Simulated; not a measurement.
GaAs from a database of computed structures: a relaxation of cell and atoms in a PAW code (r2SCAN+rVV10). The starting cell comes from a relaxation with PBEsol.

```yaml
crystal:
  lattice:
    - [3.9901244199, 0.0, 0.0]
    - [-1.99506221, 3.4555491119, 0.0]
    - [0.0, 0.0, 6.567429421]
  atoms:
    - { symbol: Ga, position: [0.3333333333, 0.6666666667, 0.9999088545] }
    - { symbol: Ga, position: [0.6666666667, 0.3333333333, 0.4999088545] }
    - { symbol: As, position: [0.3333333333, 0.6666666667, 0.3740911455] }
    - { symbol: As, position: [0.6666666667, 0.3333333333, 0.8740911455] }
kpoints:
  mp_grid: { grid: [6, 6, 4] }
hamiltonian:
  xc: r2scan
  dispersion: rvv10
scf:
  occupations: { method: fermi_dirac, width: 0.03 }
relax:
  f_tol: 0.01
  cell: {}
  max_steps: 120
output:
  write_density: true
  write_potential: true
  elf: true
  volumetric_format: npy
```

In the abridged output below, numbers in square brackets stand for lines, or ends of lines, that were taken out.
```
Pseudopotential: Ga, paw, valence charge 13, recommended cutoff 500 eV (meta_gga)
Pseudopotential: As, paw, valence charge 15, recommended cutoff 500 eV (meta_gga)
Functional definition: r2SCAN+rVV10
Crystal: 4 atoms, lattice volume = 90.552 Å³
[1]
Bands: 34, of which v1, the nominal top of the filled ones, is band 28 counted from 1 (27 counted from 0)
[2]
rVV10 density: all electrons in the spheres
preconditioner: auto → Resta (q_TF=auto, 2.518 Å⁻¹)  ε∞=3.3  [insulator: Δε(μ)=0.931 eV  σ=0.030 eV  ℏωp=23.4 eV]
relax step 1: F+E_penalty+E_count = -17306.56468086 eV  max|allowed force component| = 9.493e-3 eV/Å  Δτ_max = 0.0000 Å  P = -0.448 GPa  Ω = 90.552 Å³
--- Relaxed structure (3 steps of the walk, 3 accepted, 1 SCFs on fresh bases) ---
[3]
```

Q: What stood in the gaps? They hold the relaxed structure, the symmetry found, cutoff and plane waves at Γ.

A:
```
[1]
Basis set: ecut = 500 eV, 2309 PW (Γ)
[2]
Symmetry: 12 space group operations
Space group: P63mc (ITA 186)
[3]
  F+E_penalty+E_count = -17306.56552159 eV   max|allowed force component| = 5.212e-5 eV/Å
  cell:  # Å, volume = 89.9907 Å³
    - [3.980289, 0.000000, 0.000000]
    - [-1.990145, 3.447032, 0.000000]
    - [0.000000, 0.000000, 6.559002]
  atoms:
    - { symbol: Ga, position: [0.333333, 0.666667, 1.000077] }
    - { symbol: Ga, position: [0.666667, 0.333333, 0.500077] }
    - { symbol: As, position: [0.333333, 0.666667, 0.373923] }
    - { symbol: As, position: [0.666667, 0.333333, 0.873923] }
```
The trailing digits, and the zero of the energies, depend on the potentials and thresholds.

In 3 steps the volume changed by -0.6 %; between the first SCF and the last, each on a basis chosen for its cell, the energy fell by 0.2 meV an atom. Final cell: it is hexagonal, P6_3mc (No. 186); a = 3.980 Å, c = 6.559 Å in the conventional setting, 22.50 Å³ an atom. Around Ga lie 4 As at 2.44–2.45 Å; around As lie 4 Ga at 2.44–2.45 Å.

Run as `dft run input.yaml --threads 2 --pin off --max-ram 2211MiB --backend cpu --events-out ev --progress --plain --runs-dir out`. It took 22 s on 2 threads of Intel(R) Xeon(R) 6975P-C (Granite Rapids), on a shared host; peak host memory 0.71 GiB.

No spin polarisation and no zero-point or thermal motion.

Spin-orbit coupling is left out.
